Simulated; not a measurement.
The system is CuO.

```
Cu O
1.0
     1.99097   -2.15355    0.00000
     1.99097    2.15355    0.00000
     0.00000    0.00000    5.15593
Cu O
2 2
Direct
  0.50000 0.00000 0.00000
  0.00000 0.50000 0.50000
  0.50000 0.50000 0.25000
  0.50000 0.50000 0.75000
```

Measurements of this composition are mostly on another form, of space group No. 15.

```yaml
Program: an electronic-structure code
Task: relaxation of cell and atoms
Functional: PBEsol
Dispersion: D3(BJ)
Potentials_or_basis: built-in PAW
Cutoff: "420 eV (not typed: the program's choice for these potentials)"
k_mesh: 9 × 9 × 5
Occupations: fermi-dirac, width 0.05 eV
Spin: no spin polarisation
```

At the start: volume 11.05 Å³/atom.

**Question.** Where does the relaxation end?

**Answer.** It ends after 11 steps and the volume is 10.43 Å³/atom (-5.6 %); space group P4_2/mmc (No. 131, to 0.05 Å).

Step by step:
```tsv
step	energy change (eV)	largest force (eV/Å)	volume (Å³)
1	0.0000	0.0000	44.21
2	-0.0613	0.0000	42.92
3	-0.0862	0.0000	41.60
4	-0.0869	0.0000	41.67
5	-0.0870	0.0000	41.80
6	-0.0870	0.0000	41.79
7	-0.0799	0.0000	41.79
8	-0.0805	0.0000	41.72
9	-0.0802	0.0000	41.72
10	-0.0802	0.0000	41.72
11	-0.0803	0.0000	41.72
```

Final structure:
```
CELL_PARAMETERS angstrom
2.01797 -2.03313 0.00000
2.01797 2.03313 0.00000
0.00000 0.00000 5.08454
ATOMIC_POSITIONS crystal
Cu 0.50000 0.00000 0.00000
Cu 0.00000 0.50000 0.50000
O 0.50000 0.50000 0.25000
O 0.50000 0.50000 0.75000
```

Caveat: the plane-wave basis is chosen anew once the cell has moved, so the energies of steps on either side of that aren't comparable; the pressure holds a Pulay correction of +0.7 GPa for the finite cutoff; the run has no spin polarisation; pairwise dispersion overbinds metals, which lowers pressure and volume; the PAW data sets come from PBE, with cores solved anew for the run's functional, which leaves a small shift of forces and pressure.

Time and hardware: the PBEsol+D3(BJ) cell relaxation behind this (4 atoms in its input) took 30 s on 2 threads of Arm Neoverse V1, with a peak memory of 0.38 GiB. Launch command: `dft run input.yaml --threads 2 --pin off --max-ram 5632MiB --backend cpu --events-out ev --progress --plain --runs-dir out`. The host was shared, and the program was a development build.
